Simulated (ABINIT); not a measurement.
A run of ABINIT 10.8.3 (patched build) is set up as follows.

File run.abi:

```
pp_dirpath "./"
pseudos "Pb.GGA_PBE-JTH.xml, Ti.GGA_PBE-JTH.xml, O.GGA_PBE-JTH.xml"

acell 3.969049 3.969049 3.969049 Angstrom
rprim
     1.0000000000     0.0000000000     0.0000000000
     0.0000000000     1.0000000000     0.0000000000
     0.0000000000     0.0000000000     1.0000000000
ntypat 3
znucl 82 22 8
natom 5
typat 1 2 3 3 3
xred
     0.0000000000     0.0000000000     0.0000000000
     0.5000000000     0.5000000000     0.5000000000
     0.0000000000     0.5000000000     0.5000000000
     0.5000000000     0.5000000000     0.0000000000
     0.5000000000     0.0000000000     0.5000000000

ecut 23.0
pawecutdg 45.0

kptopt 1
ngkpt 7 7 7
nshiftk 1
shiftk 0.0 0.0 0.0

ixc 11

nband 27
occopt 3
tsmear 0.05 eV

nstep 100
tolvrs 1.0e-9

iomode 3
prtwf 0
prtden 0
prteig 0
prtebands 0
```

Potentials or basis: JTH PAW PBE v2.0.

Launch:

```bash
$ abinit run.abi > log 2>&1
```

(1) What does it give for the band gap on the k mesh?

(2) Estimate the pressure.

Results:

(1) 1.85 eV, indirect (least direct gap 1.85 eV).

(2) -0.3 GPa.

Caveat: spin-orbit coupling is left out, which as a rule narrows the gap of such compounds by several tenths of an eV; an odd mesh through Γ misses points on the zone boundary, where band edges often lie.

Timing: the PBE single point behind this (5 atoms in its input) needed 91 s of wall time on one thread of Arm Neoverse V2. The host was shared with other jobs.
